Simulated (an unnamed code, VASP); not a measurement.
One calculation of GaSb, two programs

```
Sb Ga
1.0
     0.03059    3.05900    3.05900
     3.05900    0.03059    3.05900
     3.08959    3.08959    0.00000
Sb Ga
1 1
Direct
  0.75000 0.75000 0.75000
  0.00000 0.00000 0.00000
```

Change from the starting cell: strain = 0.02.

Alike in both runs: task single point; functional PBE; k mesh 8 × 8 × 8; occupations fermi-dirac, width 0.05 eV; no spin polarisation.

|  | VASP | unnamed code |
| --- | --- | --- |
| version | VASP 6.6.1 | unnamed code |
| potentials or method | VASP PAW PBE potentials, release 64 (Sb, Ga_d) | unnamed-code PAW |
| plane-wave cutoff (eV) | 520 | 420 |
| valence electrons in the cell | 18 | 28 |

|  | VASP | unnamed code | unnamed code less VASP |
| --- | --- | --- | --- |
| gap on the k mesh at the Fermi level (eV) | none | none | - |
| pressure (GPa) | 2.4 | 2.4 | -0.07 |
| largest component of the traceless stress (GPa) | 1.17 | 1.17 | -0.003 |
| rms of the force components (eV/Å) | 0.089 | 0.088 | -0.0008 |

Atom by atom the forces differ by 0.001 eV/Å (rms over components). A gap of «none» marks a metal or a gap that the smearing closes. The two sets of potentials don't hold the same shells in valence.

The runs have no spin-orbit coupling, so splittings on Sb are missing.

Cost of the runs:

- unnamed code: 2.6 s of wall time on 2 threads of an Intel Xeon 6975P-C (Granite Rapids), started by `dft run input.yaml --threads 2 --pin off --max-ram 5632MiB --backend cpu --events-out ev --progress --plain --runs-dir out`.

Each time is that of a single run on a shared host, so it is rough. A time includes anything else that the run computed. The unnamed code was a development build.
